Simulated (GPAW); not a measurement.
Here is a GPAW 26.7.0 calculation.

run.py

```python
from ase.filters import FrechetCellFilter
from ase.io import read, write
from ase.optimize import BFGS
from gpaw import GPAW, PW

atoms = read('Bi.xyz')

calc = GPAW(mode=PW(600),
            xc='PBE',
            kpts={'size': (9, 9, 9), 'gamma': True},
            occupations={'name': 'fermi-dirac', 'width': 0.05},
            nbands=15,
            convergence={'density': 1e-05, 'forces': 0.0001},
            maxiter=150,
            txt='gpaw.txt')
atoms.calc = calc
opt = BFGS(FrechetCellFilter(atoms), trajectory='relax.traj', logfile='-')
done = opt.run(fmax=0.01, steps=60)
calc.write('gs.gpw')
write('result.traj', atoms)
print('Converged:', done)
print('Cell:', atoms.cell.cellpar().round(4))
print('Volume:', round(atoms.get_volume(), 4))
print(atoms.get_scaled_positions().round(5))
```

Contents of Bi.xyz:

```xyz
1
Lattice="-1.9814305318 1.9814305318 1.9814305318 1.9814305318 -1.9814305318 1.9814305318 1.9814305318 1.9814305318 -1.9814305318" Properties=species:S:1:pos:R:3 pbc="T T T"
Bi     0.0000000000      0.0000000000      0.0000000000
```

Potentials or basis: GPAW PAW data sets (gpaw-data 1.2.1), pw.

Command:

```sh
$ OMP_NUM_THREADS=1 python run.py
```

(1) What does it give for the band gap on the k mesh?

(2) Predict the space group after relaxing (to 0.05 Å).

(3) What does it give for the relaxed volume?

(4) Predict the relaxed cell.

Answers

(1) none (metal or under the smearing width).

(2) Im-3m (No. 229).

(3) 31.54 Å³/atom.

(4) a = 3.447 Å, b = 3.447 Å, c = 3.447 Å, α = 109.47°, β = 109.47°, γ = 109.47°.

Caveat: the real-space grid changes only in steps as the cell moves; spin-orbit coupling is left out, which moves the levels of the heavy elements.

Cost: the PBE cell relaxation behind this took 22 s (wall time) on one thread of Arm Neoverse V1. The host was shared with other jobs, which can slow a run.
